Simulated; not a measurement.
SrC2 under strain

Level of theory: DFT PBE, scalar-relativistic, plane waves, PAW. (420 eV cutoff, 8×8×4 k-mesh, Gaussian smearing of 0.02 eV, no spin polarisation)

Starting point, cell and atoms relaxed:

```
CELL_PARAMETERS angstrom
4.12318 0.00000 0.00000
0.00000 4.12318 0.00000
0.00000 0.00000 6.80571
ATOMIC_POSITIONS crystal
Sr 0.00000 0.00000 0.00000
Sr 0.50000 0.50000 0.50000
C 0.00000 0.00000 0.40735
C 0.50000 0.50000 0.09265
C 0.50000 0.50000 0.90735
C 0.00000 0.00000 0.59265
```

Deformation: biaxial strain in the a-b plane, with the length and tilt of c and the atoms relaxed, all within the symmetry that the strain leaves. Energies are extrapolated to zero smearing. Stress is positive in compression, on the Cartesian axes of the cell above. Gaps are Kohn–Sham gaps over the whole zone.

```tsv
strain (%)	ΔE (meV/atom)	a (Å)	b (Å)	c (Å)	σxx (GPa)	σyy (GPa)	σzz (GPa)	gap (eV)
-6.0	?	3.876	3.876	?	?	?	?	?
-4.0	23.5	3.958	3.958	6.859	5.42	5.42	0.00	1.38
-2.0	?	4.041	4.041	?	?	?	?	?
+0.0	0.0	4.123	4.123	6.806	0.00	0.00	0.00	1.69
+2.0	4.6	4.206	4.206	6.781	-1.84	-1.84	0.00	1.83
+4.0	17.3	4.288	4.288	6.757	-3.24	-3.24	0.00	1.95
+6.0	36.3	4.371	4.371	6.734	-4.29	-4.29	0.00	2.06
```

Fill in the row at -6.0 %.

ΔE 57.1 meV/atom; c 6.887 Å; σxx 9.29 GPa; σyy 9.29 GPa; σzz 0.00 GPa; gap 1.20 eV.

Fill in the row at -2.0 %.

ΔE 5.4 meV/atom; c 6.832 Å; σxx 2.38 GPa; σyy 2.38 GPa; σzz 0.00 GPa; gap 1.55 eV.

Timing: 14 of the runs behind this (inputs of 6 atoms) took 5.6 to 23 s of wall time each (median 13 s), on one thread (processor not recorded). Among them: PBE single point, 5.6 s; PBE cell relaxation (6 runs), 18 to 23 s each. Launch command of the longest: `dft run input.yaml --threads 1 --pin off --max-ram 1331MiB --backend cpu --events-out ev --progress --plain --runs-dir out`. This isn't a like-for-like benchmark. The program was a development build.
